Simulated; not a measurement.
**Hf₃N₂: single point, PBE (computed with an electronic-structure code, plane waves, PAW)**

Run with:

```bash
dft run input.yaml --threads 4 --pin off --max-ram 8192MiB --backend cpu --events-out ev --progress --plain --runs-dir out
```

Input file:

```yaml
crystal:
  lattice:
    - [1.6020929848, 0.924968816, 7.7290468162]
    - [-1.6020929848, 0.924968816, 7.7290468162]
    - [0.0, -1.8499376321, 7.7290468162]
  atoms:
    - { symbol: Hf, position: [0.7794451489, 0.7794451489, 0.7794451489] }
    - { symbol: Hf, position: [0.2205548511, 0.2205548511, 0.2205548511] }
    - { symbol: Hf, position: [0.0, 0.0, 0.0] }
    - { symbol: "N", position: [0.6112659349, 0.6112659349, 0.6112659349] }
    - { symbol: "N", position: [0.3887340651, 0.3887340651, 0.3887340651] }
basis:
  ecutwfc: 420
  ecutrho_ratio: 4
kpoints:
  mp_grid: { grid: [6, 6, 6] }
hamiltonian:
  xc: pbe
scf:
  occupations: { method: gaussian, width: 0.05 }
output:
  forces: true
  stress: true
  eigenvalues: true
  populations: true
  write_density: true
  write_potential: true
  elf: true
  volumetric_format: npy
```

Question: What does this run give?

Answer: gap on the mesh zero (metallic on this mesh); pressure 4.6 GPa.

Output (shortened):

```
Engine: dft, aarch64-unknown-linux-gnu
Crystal: 5 atoms, lattice volume = 68.721 Å³
Basis set: ecut = 420 eV, 1333 PW (Γ), FFT grids on a1−a2, a2, −a2+a3, exchange–correlation on 48×108×48 points (8 copies of the dense FFT grid, shifted against one another)
Bands: 53, of which v1, the nominal top of the filled ones, is band 44 counted from 1 (43 counted from 0)
Symmetry: 12 space group operations
Space group: R-3m (ITA 166), of the structure as read, at distance tolerance 4.1e-5 Å
k-points: 32 of 216
Initial wavefunctions: pseudopotential atomic-orbital guess
Functional: x = pbe(κ = 0.804, μ = 0.2195149727645171), c = pbe(β = 0.06672455060314922)
[…]
SCF 1 converged in 10 iterations: F = -47939.130853 eV  dr2 = 2.01e-8
  greatest PAW one-centre occupation: 0.998 electrons in one spin orbital (limit 2), on the Hf atom at site 1 (counted from 0), in its partial waves of l = 0
SCF converged after 10 iterations
Free energy (F): -47939.130853 eV
Harris-Foulkes:  -47939.130853 eV  (|F-HF|=1.86e-8)
Internal energy: -47939.127889 eV  (E = F + TS)
E sigma→0 (E₀):  -47939.129371 eV
Entropy (-TS):   -0.002964 eV (-0.593 meV/atom)
Fermi energy:    22.016477 eV
--- Forces (eV/Å), atoms counted from 1 ---
  atom   1  Hf     0.00000000     0.00000000    -0.00716730
  atom   2  Hf     0.00000000    -0.00000000     0.00716730
  atom   3  Hf     0.00000000     0.00000000     0.00000000
  atom   4  N      0.00000000     0.00000000    -0.01673581
  atom   5  N      0.00000000    -0.00000000     0.01673581
--- Stress (GPa, compression-positive) ---
        4.345444       0.000000       0.000000
        0.000000       4.345444      -0.000000
        0.000000      -0.000000       5.056400
  P = ⅓ Tr σ = 4.5824 GPa (45.824 kbar)
--- Löwdin populations: 5 sites ---
  site symbol       q [e]
     0     Hf     25.5917
     1     Hf     25.5917
     2     Hf     25.2722
     3      N      5.6595
     4      N      5.6595
  spilling = 0.002563 (of n_electrons = 88.000000)
```

Time: 3.2 s on 4 threads of Arm Neoverse V1 (shared host), peak memory 0.45 GiB.

Caveats: spin–orbit coupling is left out; the structure was taken from the Materials Project database, whose cells are computed, and wasn't matched to a measured crystal.
